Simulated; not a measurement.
# CuO (P1): further runs, part 2 of 3

The steps go on from the part before.

**3. Relaxation of cell and atoms, PBEsol+D3(BJ)**

The input, input.yaml:

```yaml
crystal:
  lattice:
    - [0.0, 2.11656, 2.11656]
    - [2.11656, 0.0, 2.11656]
    - [2.11656, 2.11656, 0.0]
  atoms:
    - { symbol: Cu, position: [0.02949772, 0.02810087, 0.90802599] }
    - { symbol: O, position: [0.47050228, 0.47189913, 0.59197401] }
hamiltonian:
  xc: pbesol
  pseudopotentials: { kind: paw }
  dispersion: d3bj
kpoints:
  mp_grid: { grid: [11, 11, 11] }
scf:
  occupations: { method: fermi_dirac, width: 0.05 }
output:
  forces: true
  stress: true
  eigenvalues: true
relax:
  f_tol: 0.01
  max_steps: 40
  cell: { stress_tol: 0.05 }
```

Potentials or basis: built-in PAW.

Run with:

```
$ dft run input.yaml --threads 2 --pin off --max-ram 5632MiB --backend cpu --events-out ev --progress --plain --runs-dir out
```

The program printed:

```text
Warning: RAYON_NUM_THREADS=2 ignored (pool sized by the plan → 2); use --threads N
Engine: dft, aarch64-unknown-linux-gnu
Pseudopotentials: kind: paw
Pseudopotential: Cu, paw, valence charge 19, recommended cutoff 420 eV (normal), Cu.paw
Pseudopotential: O, paw, valence charge 6, recommended cutoff 420 eV (normal), O.paw
Functional definition: PBEsol
  exchange = pbesol_x
  correlation = pbesol_c
Crystal: 2 atoms, lattice volume = 18.964 Å³
Basis set: ecut = 420 eV, 339 PW (Γ), exchange–correlation on 48×48×48 points (8 copies of the dense FFT grid, shifted against one another)
Bands: 17, of which v1, the nominal top of the filled ones, is band 13 counted from 1 (12 counted from 0)
Symmetry: 1 space group operations
Space group: P1 (ITA 1), of the structure as read, at distance tolerance 2.7e-5 Å
k-points: 666 of 1331 (time reversal used)
Non-local potential: Cu, projectors of the file, l = 0: 3, l = 1: 2, l = 2: 3, l = 3: 1
Non-local potential: O, projectors of the file, l = 0: 2, l = 1: 2, l = 2: 1
PAW form: soft (Blöchl's): semilocal exchange-correlation on the pseudo side does not see the compensation charge
PAW frozen core: Cu, regenerated for the run's functional, and the local potential with it (the file was generated under x = pbe(κ = 0.804, μ = 0.2195149727645171), c = pbe(β = 0.06672455060314922))
PAW frozen core: O, regenerated for the run's functional, and the local potential with it (the file was generated under x = pbe(κ = 0.804, μ = 0.2195149727645171), c = pbe(β = 0.06672455060314922))
PAW one-centre angular grid: Cu, 590 points (default); XC on 64 Gauss nodes
PAW one-centre angular grid: O, 110 points (default); XC on 64 Gauss nodes
Initial density: superposition of atomic densities (neutral atoms: chi_scale 0, normalization atom), corrected by the library's trained network
Initial wavefunctions: pseudopotential atomic-orbital guess
Functional: x = pbesol(κ = 0.804, μ = 0.12345679012345678), c = pbesol(β = 0.046)
SCF iter   1: F=—  HF=-7148.122633 eV  |F-HF|=—  |Δ(HF+E_count)|=         —  Δρ=2.01e-2  dr2=4.10e-2  ethr=1.77e-3  ⟨swp⟩=5.9  Hψ=50540  notcnv=0
preconditioner: auto → none  [metal: Δε(μ)=0.001 eV  Ē_g=14.828 eV  σ=0.050 eV  W_gap=0.01  n_scr=8 (ndim 8)  ℏωp=35.2 eV  f_vac=0.000  D(μ)=2.41/eV (n_scr^D=26)  sad-step TF]
SCF iter   2: F=—  HF=-7148.112181 eV  |F-HF|=—  |Δ(HF+E_count)|=   1.05e-2  Δρ=8.33e-3  dr2=9.02e-3  ethr=1.64e-4  ⟨swp⟩=2.8  Hψ=23541  notcnv=0
SCF iter   3: F=—  HF=-7148.109581 eV  |F-HF|=—  |Δ(HF+E_count)|=   2.60e-3  Δρ=1.95e-3  dr2=5.56e-4  ethr=3.61e-5  ⟨swp⟩=2.6  Hψ=18154  notcnv=0
SCF iter   4: F=—  HF=-7148.109449 eV  |F-HF|=—  |Δ(HF+E_count)|=   1.32e-4  Δρ=3.29e-4  dr2=9.93e-6  ethr=2.22e-6  ⟨swp⟩=2.6  Hψ=16728  notcnv=0
SCF iter   5: F=—  HF=-7148.109455 eV  |F-HF|=—  |Δ(HF+E_count)|=   5.92e-6  Δρ=3.16e-5  dr2=8.14e-8  ethr=3.97e-8  ⟨swp⟩=2.2  Hψ=17060  notcnv=0
SCF iter   6: F=-7148.109455 eV  HF=-7148.109455 eV  |F-HF|=8.99e-9  |Δ(HF+E_count)|=   1.20e-8  Δρ=1.06e-5  dr2=6.00e-9  ethr=3.25e-10  ⟨swp⟩=2.4  Hψ=42717  notcnv=0
SCF 1 converged in 6 iterations: F = -7148.109455 eV  dr2 = 6.00e-9
relax step   1: F+E_penalty+E_count = -7148.10945469 eV  Δ(F+E_penalty+E_count) = +0.000e0 eV  max|allowed force component| = 5.278e-1 eV/Å  Δτ_max = 0.0000 Å  P = +4.690 GPa  Ω = 18.964 Å³  (6 SCF iters, dr2 threshold 1.00e-7 eV, accepted)
Crystal: 2 atoms, lattice volume = 18.882 Å³
Initial density: handed on by an earlier stage of this run
Initial wavefunctions: those handed on with the density
iter 1 solved again at ethr=8.37e-6 eV; its pass at ethr=3.10e-3 eV (dr2=2.09e-3 eV) is discarded
SCF iter   1: F=—  HF=-7148.140971 eV  |F-HF|=—  |Δ(HF+E_count)|=         —  Δρ=4.95e-3  dr2=2.08e-3  ethr=8.37e-6  ⟨swp⟩=1.4  Hψ=67255  notcnv=0
preconditioner: auto → none  [metal: Δε(μ)=0.000 eV  Ē_g=14.905 eV  σ=0.050 eV  W_gap=0.00  n_scr=8 (ndim 8)  ℏωp=35.2 eV  f_vac=0.000  D(μ)=2.56/eV (n_scr^D=44)]
SCF iter   2: F=—  HF=-7148.140584 eV  |F-HF|=—  |Δ(HF+E_count)|=   3.87e-4  Δρ=1.94e-3  dr2=3.00e-4  ethr=8.32e-6  ⟨swp⟩=1.0  Hψ=11322  notcnv=0
SCF iter   3: F=—  HF=-7148.140539 eV  |F-HF|=—  |Δ(HF+E_count)|=   4.50e-5  Δρ=2.56e-4  dr2=3.14e-6  ethr=1.20e-6  ⟨swp⟩=1.2  Hψ=12100  notcnv=0
SCF iter   4: F=—  HF=-7148.140540 eV  |F-HF|=—  |Δ(HF+E_count)|=   1.69e-6  Δρ=4.81e-5  dr2=1.01e-7  ethr=1.26e-8  ⟨swp⟩=2.4  Hψ=18538  notcnv=0
iter 5 did not close the SCF: its close was put off for the readings that it lacked (scf_convergence_deferred on its scf_iter line)
[... 111 lines left out ...]
SCF iter   5: F=-7148.519542 eV  HF=-7148.519542 eV  |F-HF|=9.09e-13  |Δ(HF+E_count)|=    0.00e0  Δρ=5.52e-8  dr2=1.85e-13  ethr=1.00e-12  ⟨swp⟩=1.0  Hψ=11322  notcnv=0
iter 6 did not close the SCF: its close was put off for the readings that it lacked (scf_convergence_deferred on its scf_iter line)
SCF iter   6: F=-7148.519542 eV  HF=-7148.519542 eV  |F-HF|=9.09e-13  |Δ(HF+E_count)|=  1.82e-12  Δρ=6.73e-9  dr2=6.44e-15  ethr=1.00e-12  ⟨swp⟩=1.0  Hψ=11322  notcnv=0
iter 7 did not close the SCF: its close was put off for the readings that it lacked (scf_convergence_deferred on its scf_iter line)
SCF iter   7: F=-7148.519542 eV  HF=-7148.519542 eV  |F-HF|=2.73e-12  |Δ(HF+E_count)|=  9.09e-13  Δρ=1.34e-9  dr2=2.48e-16  ethr=1.00e-12  ⟨swp⟩=1.0  Hψ=11322  notcnv=0
SCF iter   8: F=-7148.519542 eV  HF=-7148.519542 eV  |F-HF|=0.00e0  |Δ(HF+E_count)|=  9.09e-13  Δρ=6.29e-10  dr2=3.71e-17  ethr=1.00e-12  ⟨swp⟩=1.9  Hψ=29682  notcnv=0
SCF 11 converged in 8 iterations: F = -7148.519542 eV  dr2 = 3.71e-17
relax step  11: F+E_penalty+E_count = -7148.51954161 eV  Δ(F+E_penalty+E_count) = +1.340e-4 eV  max|allowed force component| = 3.402e-5 eV/Å  Δτ_max = 0.0000 Å  P = -0.009 GPa  Ω = 17.787 Å³  stress off target by 1.07e-2 GPa  SCF on the basis re-selected at this cell (its energy is not comparable with the rows above)  (8 SCF iters)
basis re-selected at this cell: Δ(F+E_penalty+E_count) = +1.340e-4 eV, ΔP = -0.008 GPa vs the last step (what re-selecting the basis moved, of the pressure what is left beyond the Pulay correction that the steps carried, after the strain that the cell walked since its last selection, with what the two solves' SCF thresholds leave and, on support functions, any second-order correction that the steps lacked; it is no measure of the basis error at this ecutwfc). This SCF's stress stands 1.07e-2 GPa from its target on what of the cell is left free (relax.cell.stress_tol is 5.00e-2 GPa) and its largest allowed force component is 3.40e-5 eV/Å (relax.f_tol is 1.00e-2 eV/Å): within both
SCF converged after 8 iterations
Free energy (F): -7148.519542 eV
Harris-Foulkes:  -7148.519542 eV  (|F-HF|=0.00e0)
Internal energy: -7148.507287 eV  (E = F + TS)
E sigma→0 (E₀):  -7148.513414 eV
Entropy (-TS):   -0.012254 eV (-6.127 meV/atom)
Fermi energy:    14.367981 eV
--- Per-component energies (eV) ---
  E_band       = -367.356211
  E_kinetic    = 471.959802
  E_local      = -4470.975044  (includes V_loc(G=0)·N_el)
  E_nonlocal   = 445.429044
  E_hartree    = 1940.924108
  E_xc         = -160.674907
  E_vxc        = -207.359233  (∫ρ·V_xc dr)
  E_paw        = -1780.511680  (= ΣΔE_a)
  E_vpaw       = -488.261596  (= ΣTr[D̂ρ^β])
  E_aug_tail   = 0.002602  (compensation charges beyond the density's cutoff)
  E_ewald      = -3594.364775
  E_disp       = -0.537925  (pairwise vdW)
  E_core_change = 0.241490  (= ΣΔE_core)
  E_smearing   = -0.012254  (= −TS)
  E_closure    = -0.000000  (closes the sum)
  Σ components = -7148.519542   (vs F -7148.519542, Δ=0.00e0)
--- Forces (eV/Å), atoms counted from 1 ---
  atom   1  Cu    -0.00001766    -0.00002323     0.00003402
  atom   2  O      0.00001766     0.00002323    -0.00003402
  max |Σ_I F_I| component: 8.04e-11 eV/Å
--- Stress (GPa, compression-positive) ---
       -0.008429       0.000022       0.000206
        0.000022      -0.010689       0.000259
        0.000206       0.000259      -0.008984
  P = ⅓ Tr σ = -0.0094 GPa (-0.094 kbar)
--- Band table (eV; the first three rows and the last of 666) ---
  k-point 0: bands = ["-97.5636", "-55.0955", "-55.0955", "-55.0955", "-5.7636", "11.7170", "11.7171", "11.7172", "11.7408", "11.7408", "11.7409", "11.9909", "11.9910", "16.0032", "32.4709", "33.2988", "33.2989"]
  k-point 1: bands = ["-97.5635", "-55.0972", "-55.0958", "-55.0957", "-5.6621", "10.7843", "10.9915", "10.9915", "11.8004", "11.8004", "12.0747", "12.7404", "12.7404", "16.6235", "30.4252", "32.9586", "32.9589"]
  k-point 2: bands = ["-97.5631", "-55.1019", "-55.0964", "-55.0964", "-5.3768", "9.4028", "10.2425", "10.2425", "11.9416", "11.9416", "12.2593", "13.5781", "13.5781", "17.8743", "28.0604", "31.7374", "31.7379"]
  k-point 665: bands = ["-97.5618", "-55.1167", "-55.0999", "-55.0989", "-4.2212", "6.3188", "8.9112", "8.9858", "12.4082", "12.4306", "12.8861", "14.8233", "15.1308", "20.5542", "24.3217", "27.6198", "28.5227"]
--- Relaxed structure (9 steps of the walk, 9 accepted, 2 SCFs on fresh bases) ---
  F+E_penalty+E_count = -7148.51954161 eV   max|allowed force component| = 3.402e-5 eV/Å   (the final SCF, on the basis selected at the relaxed cell)
  cell:  # Å, volume = 17.7869 Å³
    - [-5.176647941457743e-6, 2.0718695587757257, 2.0718258319917777]
    - [2.0718127962134147, -6.3798008882572915e-6, 2.0718270351447248]
    - [2.071816987868747, 2.071874953584005, -1.0571456220649255e-5]
  atoms:
    - { symbol: Cu, position: [-4.823989536824825e-7, -6.713590140676697e-7, 1.0000012704573065] }
    - { symbol: O, position: [0.5000004823989536, 0.5000006713590144, 0.49999872954269353] }
```

Wall time 2.4 min (2 threads of Arm Neoverse V1, shared host); peak memory 0.59 GiB.

Results:

```
Free energy                            : -7148.5195 eV
Relaxed volume                         : 8.89 Å³/atom
Relaxed cell                           : a = 2.930 Å, b = 2.930 Å, c = 2.930 Å, α = 60.00°, β = 60.00°, γ = 60.00°
Space group after relaxing (to 0.05 Å) : Fm-3m (No. 225)
Energy gained by relaxing              : 205.0 meV/atom
Ionic steps                            : 11
Pressure after relaxing                : 0.0 GPa
Band gap on the k mesh                 : none (metal or under the smearing width)
```

The path:
| step | energy change (eV) | largest force (eV/Å) | volume (Å³) |
| --- | --- | --- | --- |
| 1 | 0.0000 | 0.7786 | 18.96 |
| 2 | -0.0311 | 0.8544 | 18.88 |
| 3 | -0.1514 | 1.1255 | 18.49 |
| 4 | -0.2760 | 0.7292 | 17.87 |
| 5 | -0.3843 | 0.2809 | 17.97 |
| 6 | -0.3967 | 0.0863 | 17.11 |
| 7 | -0.4149 | 0.0087 | 17.79 |
| 8 | -0.4148 | 0.0000 | 17.81 |
| 9 | -0.4101 | 0.0000 | 17.81 |
| 10 | -0.4102 | 0.0000 | 17.79 |
| 11 | -0.4101 | 0.0000 | 17.79 |

Final structure:
```yaml
crystal:
  lattice:
    - [-0.00001, 2.07187, 2.07183]
    - [2.07181, -0.00001, 2.07183]
    - [2.07182, 2.07187, -0.00001]
  atoms:
    - { symbol: Cu, position: [0.00000, 0.00000, 0.00000] }
    - { symbol: O, position: [0.50000, 0.50000, 0.50000] }
```

Levels at points of the mesh, in eV from the Fermi level:
```csv
k point,band 10,band 11,band 12,band 13,band 14,band 15,band 16,band 17
"(0.00, 0.00, 0.00)",-2.63,-2.63,-2.38,-2.38,1.64,18.10,18.93,18.93
```

Caveat: the plane-wave basis is chosen anew once the cell has moved, so the energies of steps on either side of that aren't comparable; the pressure holds a Pulay correction of +0.9 GPa for the finite cutoff; an odd number of electrons without spin polarisation forces a metal; a magnetic or distorted state may lie lower; the run has no spin polarisation; semilocal functionals often make such compounds metallic where correlation or magnetic order opens a gap, which also shifts bond lengths; pairwise dispersion overbinds metals, which lowers pressure and volume; the PAW data sets come from PBE, with cores solved anew for the run's functional, which leaves a small shift of forces and pressure.

**4. Relaxation of cell and atoms, BLYP+D3(BJ)**

input.yaml, as its differences from that of step 3:

```diff
@@ -9,3 +9,3 @@
 hamiltonian:
-  xc: pbesol
+  xc: blyp
   pseudopotentials: { kind: paw }
@@ -20,2 +20,6 @@
   eigenvalues: true
+  write_density: true
+  write_potential: true
+  elf: true
+  volumetric_format: npy
 relax:
```

Run with:

```
$ dft run input.yaml --threads 2 --pin off --max-ram 5632MiB --backend cpu --events-out ev --progress --plain --runs-dir out
```

Run time: 2.1 min. Hardware: 2 threads of Arm Neoverse V1, shared host; peak memory 0.56 GiB.

It converged, with:

* Free energy: -7203.2610 eV
* Relaxed volume: 9.38 Å³/atom
* Relaxed cell: a = 2.982 Å, b = 2.982 Å, c = 2.982 Å, α = 60.00°, β = 60.00°, γ = 60.00°
* Space group after relaxing (to 0.05 Å): Fm-3m (No. 225)
* Energy gained by relaxing: 210.1 meV/atom
* Ionic steps: 9
* Pressure after relaxing: 0.0 GPa
* Band gap on the k mesh: none (metal or under the smearing width)

The path:
```tsv
step	energy change (eV)	largest force (eV/Å)	volume (Å³)
1	0.0000	0.9900	18.96
2	-0.0553	0.8249	19.48
3	-0.1316	0.8919	19.89
4	-0.2607	0.4125	20.02
5	-0.3923	0.1662	19.45
6	-0.4209	0.0163	18.68
7	-0.4214	0.0026	18.76
8	-0.4214	0.0003	18.76
9	-0.4203	0.0003	18.76
```

Final structure:
```
Cu O
1.0
     0.00003    2.10891    2.10898
     2.10880    0.00004    2.10897
     2.10882    2.10892    0.00002
Cu O
1 1
Cartesian
  2.1088 2.1089 0.0000
  2.1088 2.1089 2.1090
```

Levels at points of the mesh, in eV from the Fermi level:
```csv
k point,band 10,band 11,band 12,band 13,band 14,band 15,band 16,band 17
"(0.00, 0.00, 0.00)",-2.39,-2.39,-2.21,-2.21,1.68,18.94,19.07,19.07
```

Caveat: the plane-wave basis is chosen anew once the cell has moved, so the energies of steps on either side of that aren't comparable; the pressure holds a Pulay correction of +1.0 GPa for the finite cutoff; an odd number of electrons without spin polarisation forces a metal; a magnetic or distorted state may lie lower; the run has no spin polarisation; semilocal functionals often make such compounds metallic where correlation or magnetic order opens a gap, which also shifts bond lengths; pairwise dispersion overbinds metals, which lowers pressure and volume; the PAW data sets come from PBE, with cores solved anew for the run's functional, which leaves a small shift of forces and pressure.

**5. Single point, PBE**

The input, input.yaml:

```yaml
crystal:
  lattice:
    - [0.0, 2.11656, 2.11656]
    - [2.11656, 0.0, 2.11656]
    - [2.11656, 2.11656, 0.0]
  atoms:
    - { symbol: Cu, position: [0.02949772, 0.02810087, 0.90802599] }
    - { symbol: O, position: [0.47050228, 0.47189913, 0.59197401] }
hamiltonian:
  xc: pbe
  pseudopotentials: { kind: paw }
kpoints:
  mp_grid: { grid: [11, 11, 11] }
scf:
  occupations: { method: fermi_dirac, width: 0.05 }
basis:
  ecutwfc: "300 eV"
output:
  forces: true
  stress: true
  eigenvalues: true
```

Potentials or basis: built-in PAW.

Run with:

```
$ dft run input.yaml --threads 2 --pin off --max-ram 5632MiB --backend cpu --events-out ev --progress --plain --runs-dir out
```

The program printed:

```text
Warning: basis.ecutwfc = 300 eV is below the records' recommended 420 eV, and the density's cutoff is lower with it unless basis.ecutrho_ratio is high enough to keep the records' density cutoff: compare with a run at a higher cutoff
Warning: RAYON_NUM_THREADS=2 ignored (pool sized by the plan → 2); use --threads N
[... 4 set-up lines as earlier in the session ...]
Functional definition: PBE
  parameter kappa = 0.804
  parameter beta = 0.06672455060314922
  exchange = pbe_x(kappa = kappa, mu = beta*pi^2/3)
  correlation = pbe_c(beta = beta)
Crystal: 2 atoms, lattice volume = 18.964 Å³
Basis set: ecut = 300 eV, 229 PW (Γ), exchange–correlation on 36×36×36 points (8 copies of the dense FFT grid, shifted against one another)
Bands: 17, of which v1, the nominal top of the filled ones, is band 13 counted from 1 (12 counted from 0)
[... 2 set-up lines as earlier in the session ...]
k-points: 666 of 1331 (time reversal used)
[... 6 set-up lines as earlier in the session ...]
[... 10 lines left out ...]
SCF converged after 6 iterations
Free energy (F): -7189.834465 eV
Harris-Foulkes:  -7189.834465 eV  (|F-HF|=4.95e-9)
Internal energy: -7189.813701 eV  (E = F + TS)
E sigma→0 (E₀):  -7189.824083 eV
Entropy (-TS):   -0.020763 eV (-10.382 meV/atom)
Fermi energy:    13.059781 eV
--- Per-component energies (eV) ---
  E_band       = -400.007400
  E_kinetic    = 475.313360
  E_local      = -4666.100018  (includes V_loc(G=0)·N_el)
  E_nonlocal   = 451.486809
  E_hartree    = 2028.327380
  E_xc         = -162.647134
  E_vxc        = -208.831913  (∫ρ·V_xc dr)
  E_paw        = -1831.088532  (= ΣΔE_a)
  E_vpaw       = -508.530999  (= ΣTr[D̂ρ^β])
  E_aug_tail   = 0.004060  (compensation charges beyond the density's cutoff)
  E_ewald      = -3485.109627
  E_smearing   = -0.020763  (= −TS)
  E_closure    = 0.000000  (closes the sum)
  Σ components = -7189.834465   (vs F -7189.834465, Δ=0.00e0)
--- Forces (eV/Å), atoms counted from 1 ---
  atom   1  Cu     0.57174923     0.51356686    -0.34164087
  atom   2  O     -0.57176676    -0.51358432     0.34165780
  max |Σ_I F_I| component: 1.75e-5 eV/Å
--- Stress (GPa, compression-positive) ---
       19.278842      -3.595384       2.880076
       -3.595384      18.436305       2.685077
        2.880077       2.685078      15.788888
  P = ⅓ Tr σ = 17.8347 GPa (178.347 kbar)
--- Band table (eV; the first three rows and the last of 666) ---
  k-point 0: bands = ["-99.2882", "-56.7160", "-56.6945", "-56.5596", "-6.7144", "8.5146", "8.5678", "9.2198", "10.5531", "10.5885", "12.5216", "12.8317", "12.8604", "14.5349", "30.0461", "31.2656", "31.3880"]
  k-point 1: bands = ["-99.2907", "-56.7187", "-56.6972", "-56.5613", "-6.6354", "8.3985", "8.4527", "8.9271", "10.5886", "10.6198", "12.1442", "12.9319", "12.9622", "15.2494", "28.4586", "30.9695", "31.0810"]
  k-point 2: bands = ["-99.2913", "-56.7183", "-56.6969", "-56.5666", "-6.4093", "8.1332", "8.1582", "8.2354", "10.6993", "10.7219", "11.7457", "13.2440", "13.2727", "16.5186", "26.2553", "29.9853", "30.0645"]
  k-point 665: bands = ["-99.2919", "-56.7324", "-56.7035", "-56.5668", "-5.5202", "5.6451", "7.8888", "8.7988", "10.8528", "10.9409", "11.4862", "12.6944", "13.2555", "20.0071", "22.1571", "26.6231", "28.9744"]
```

It took 6.6 s on 2 threads of Arm Neoverse V1, shared host; peak memory 0.44 GiB.

What came out:

- Free energy: -7189.8345 eV
- Pressure: 17.8 GPa
- Largest force: 0.841 eV/Å
- Band gap on the k mesh: none (metal or under the smearing width)

Forces in eV/Å, atoms in the order of the input:
```
Cu   0.572  0.514 -0.342
O   -0.572 -0.514  0.342
```

Levels at points of the mesh, in eV from the Fermi level:
```tsv
k point	band 11	band 12	band 13	band 14	band 15	band 16
(0.00, 0.00, 0.00)	-0.54	-0.23	-0.20	1.48	16.99	18.21
```

Caveat: so large a pressure means that the cell lies far from this level's equilibrium, or that cutoff or potentials fall short; the pressure holds a Pulay correction of +44.0 GPa for the finite cutoff; an odd number of electrons without spin polarisation forces a metal; a magnetic or distorted state may lie lower; the run has no spin polarisation; semilocal functionals often make such compounds metallic where correlation or magnetic order opens a gap, which also shifts bond lengths; the cutoff lies under the one recommended for these potentials. With open d or f shells a metallic result of PBE can be an artefact of self-interaction; +U or a hybrid may open a gap.

(Continued in part 3 of 3.)
